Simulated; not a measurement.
# Ga₂P₃H₃O₉, one structure, two calculations

Cell: an entry of the Crystallography Open Database (COD), its atoms then relaxed with PBE in this cell.

Space group P6_3/m (No. 176); a = 7.9138, c = 7.2406 Å, γ = 120.00°.

```
site  Wyckoff  site symmetry       x       y       z
  Ga       4f            3..  0.3333  0.6667  0.9515
   H       6h            m..  0.1804  0.1487  0.2500
   P       6h            m..  0.0478  0.6961  0.2500
 O17      12i              1  0.1672  0.7422  0.0725
 O29       6h            m..  0.8743  0.4809  0.2500
```

One atom of each set is listed.

First run. Method: Kohn–Sham DFT, PBE, plane waves and PAW, scalar-relativistic, 420 eV cutoff, Γ-centred 3×3×3 k-points, Fermi–Dirac smearing 0.02 eV.

```json
{"site": "Ga", "V_zz (10²¹ V/m²)": "1.45", "η": "0.00"}
{"site": "H", "V_zz (10²¹ V/m²)": "1.73", "η": "0.01"}
{"site": "P", "V_zz (10²¹ V/m²)": "-3.18", "η": "0.34"}
{"site": "O17", "V_zz (10²¹ V/m²)": "10.56", "η": "0.39"}
{"site": "O29", "V_zz (10²¹ V/m²)": "9.39", "η": "0.67"}
```

Second run. The same atoms and settings, except that the functional is r2SCAN and the cutoff is 500 eV.

Task: What does the second run give?

Result: 

```
site   V_zz     η  change of V_zz
  Ga   1.52  0.00           +0.07
   H   1.70  0.01           -0.03
   P  -3.10  0.40           +0.08
 O17  10.62  0.39           +0.06
 O29   9.55  0.64           +0.16
```

The largest change of V_zz is on O29, from 9.39 to 9.55. In per cent, |V_zz| changes by +5 on Ga, -2 on H, -3 on P, +1 to +2 on O (all sites that start above 0.5).

The entry's hydrogen positions were far off; the other atoms hardly move on relaxation.
For the second run: The largest force is 0.4 eV/Å, so the atoms aren't at the calculated equilibrium and relaxing them would move these values.

Timing: of two timed runs behind this (inputs of 34 atoms), the shorter needed 70 s of wall time and the longer 3.2 min, on one thread of Intel Xeon Platinum 8259CL (Skylake/Cascade Lake). Launch command: `dft run input.yaml --threads 1 --pin off --max-ram 3072MiB --backend cpu --events-out ev --progress --plain --runs-dir out`. The hosts were shared, so the times are rough. The program was a development build.
